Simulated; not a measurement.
The elements of this relaxed crystal are hidden behind letters.

```
lattice vectors (Å)
   5.1555    0.0000    0.0000
   0.0000    3.8354    0.0000
   0.0000    0.0000    7.2753
fractional positions
X 0.1711 0.7500 0.4397
X 0.8289 0.2500 0.5603
X 0.6711 0.7500 0.0603
X 0.3289 0.2500 0.9397
X 0.5436 0.7500 0.7073
X 0.4564 0.2500 0.2927
X 0.0436 0.7500 0.7927
X 0.9564 0.2500 0.2073
Z 0.2120 0.7500 0.1133
Z 0.7880 0.2500 0.8867
Z 0.7120 0.7500 0.3867
Z 0.2880 0.2500 0.6133
```

These are results of DFT PBE, scalar-relativistic, plane waves, PAW, not measurements. Settings of the last relaxation (12-atom cell): 420 eV, 8×10×6 k points, Gaussian smearing of 0.10 eV, no spin polarisation.

| Quantity | Value |
| --- | --- |
| Space group | Pnma (No. 62) |
| Conventional cell | a = 5.155 Å, b = 3.835 Å, c = 7.275 Å |
| Volume per atom | 11.99 Å³ |
| Density | 8.77 g/cm³ |
| Formation energy | −0.30 eV/atom |
| Gap on the 8×10×6 mesh of the 12-atom cell | 0 eV (a metal) |

Energies are uncorrected and count from the elements' standard states at the same level.

**Question.** X is a d-block element of period 4 and Z is a p-block element of period 4. Which elements are they?

**Answer.** X = Ni, Z = Ge, so the formula is Ni2Ge. Density times volume gives a mean mass of 8.77 × 11.99/1.6605 = 63.3 u per atom, and this set has 63.3 u. Ni on its first site has 4 Ge at 2.37–2.40 Å, 8 Ni at 2.64–2.79 Å and 1 Ge at 2.82 Å; Ni on its second site has 3 Ge at 2.43–2.49 Å, 2 Ge at 2.64 Å and 8 Ni at 2.64–2.79 Å; Ge has 7 Ni at 2.37–2.49 Å, 2 Ni at 2.64 Å and 1 Ni at 2.82 Å. Other sets within the hints have nearly the same mass, so mass alone doesn't settle it; this one was computed.

Trial moments died out on the coarse mesh, so the last step has no spin; another magnetic start might hold. A structure relaxed within its symmetry needn't be a true minimum.

Wall-clock times with 12 atoms in the input, where recorded: PBE single point, 19 s; PBE cell relaxation (2 runs), 64 s to 1.9 min each. They ran on 4 threads of Intel Xeon 6975P-C (Granite Rapids). Launch command: `dft run input.yaml --threads 4 --pin off --max-ram 8192MiB --backend cpu --events-out ev --progress --plain --runs-dir out`. The times give a sense of scale, and aren't a controlled comparison. The hosts were shared, so the times are rough. The program was a development build.
